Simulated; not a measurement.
InSe: stiffness from a series of strains

```xyz
4
Lattice="2.0000 1.1547 8.3167 -2.0000 1.1547 8.3167 0.0000 -2.3094 8.3167" Properties=species:S:1:pos:R:3 pbc="T T T"
In    0.0000    0.0000    0.0000
In    0.0000    0.0000    2.7994
Se    0.0000    0.0000   15.3567
Se    0.0000    0.0000   20.7085
```

Atom numbers follow the list: In1, In2, Se3, Se4.

The cell is COD entry 1534648, which may be a prediction rather than a measurement; nothing was relaxed.

Spin–orbit coupling is left out, though it moves levels of the heavy atoms by tenths of an eV or more.

The calculation used DFT, PBEsol, all-electron LAPW, scalar-relativistic.

The runs use a Γ-centred 7×7×7 k mesh, Fermi–Dirac smearing of 0.01 eV, basis error target 1 meV/atom, no spin polarisation.

The strain is applied along the Cartesian axes of the cell as listed (γ is the engineering shear, twice εxy = εyz = εzx). Fractional coordinates are held (clamped ions).

σ is the change of stress from the unstrained cell, whose pressure is 0.26 GPa (positive in compression); in σ tension is positive, so slopes are stress–strain coefficients at that pressure.

Only quantities that a quadratic follows smoothly over the whole series are listed; rougher ones are left out.

| γ | σxy (GPa) | σyz (GPa) |
| --- | --- | --- |
| -0.0300 | -1.09 | -1.15 |
| -0.0200 | -0.72 | -0.76 |
| 0.0000 | 0.00 | 0.00 |
| 0.0100 | 0.35 | 0.37 |
| 0.0200 | 0.68 | 0.73 |
| 0.0300 | 1.02 | 1.08 |

(1) Fit the series and read off the stiffness at zero strain.

(2) One run, at γ = -0.0100, is withheld. Predict its row.

Results:

(1) Least-squares fits y = p0 + p1 x + p2 x² to the rows give σxy (GPa): p1 = 35.1, p2 = -40; σyz (GPa): p1 = 37.2, p2 = -40.

(2) The fits give -0.36, -0.37; the run gave -0.35, -0.38.

Time and hardware: 7 timed runs behind this (inputs of 4 atoms) took 86 s to 4.1 min of wall time each (median 3.7 min), on one thread of Intel Xeon 6975P-C (Granite Rapids). Launch command: `dft run input.yaml --threads 1 --pin off --max-ram 6144MiB --backend cpu --events-out ev --progress --plain --runs-dir out`. The hosts were shared, and the program was a development build.
